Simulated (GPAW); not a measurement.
Runs of GPAW 26.7.0 on Ti. The structure is hexagonal, space group P6_3/mmc (No. 194). Conventional cell: a = 2.950 Å, b = 2.950 Å, c = 4.680 Å, α = 90.00°, β = 90.00°, γ = 120.00°. Around Ti (site symmetry -6m2) lie 12 Ti at 2.89 to 2.95 Å. 

```csv
task,level,potentials or basis,cell,band path,band points,optimizer,fmax,max steps,pressure (GPa)
band structure,revPBE,"the program's PAW data sets (release 1.2.1) made for this functional, pw",as given,"GMKGALHA,LM,KH",60,-,-,-,0.3
band structure,RPBE,"the program's PAW data sets (release 1.2.1) made for this functional, pw",as given,"GMKGALHA,LM,KH",80,-,-,-,(a)
band structure,r2SCAN,"GPAW PAW data sets (gpaw-data 1.2.1), pw",as given,"GMKGALHA,LM,KH",80,-,-,-,-2.4
band structure,LDA,"the program's PAW data sets (release 1.2.1) made for this functional, pw",as given,"GMKGALHA,LM,KH",100,-,-,-,-10.3
relaxation of cell and atoms,RPBE,"the program's PAW data sets (release 1.2.1) made for this functional, pw",relaxed,-,-,FIRE,0.01 eV/Å,60,0.0
```

Alike in all rows: no spin polarisation; k mesh 10 × 10 × 6; cutoff (eV) 600; smearing fermi-dirac 0.05 eV.

**Question.** Fill in the values left out.

**Answer.** (a) 1.1.

Caveats: the PAW data sets were made with another functional, which shifts forces and pressure a little (some runs); the real-space grid changes only in steps as the cell moves (some runs).

Runs at the PBE level aren't shown here.

Wall-clock times with 2 atoms in the input: LDA band structure, 48 s; revPBE band structure, 61 s; RPBE band structure, 69 s; r2SCAN band structure, 3.3 min; RPBE cell relaxation, 5.6 min. They ran on one thread of Arm Neoverse V1 or Intel Xeon Platinum 8488C (Sapphire Rapids). This isn't a like-for-like benchmark. The hosts were shared with other jobs, which can slow a run.
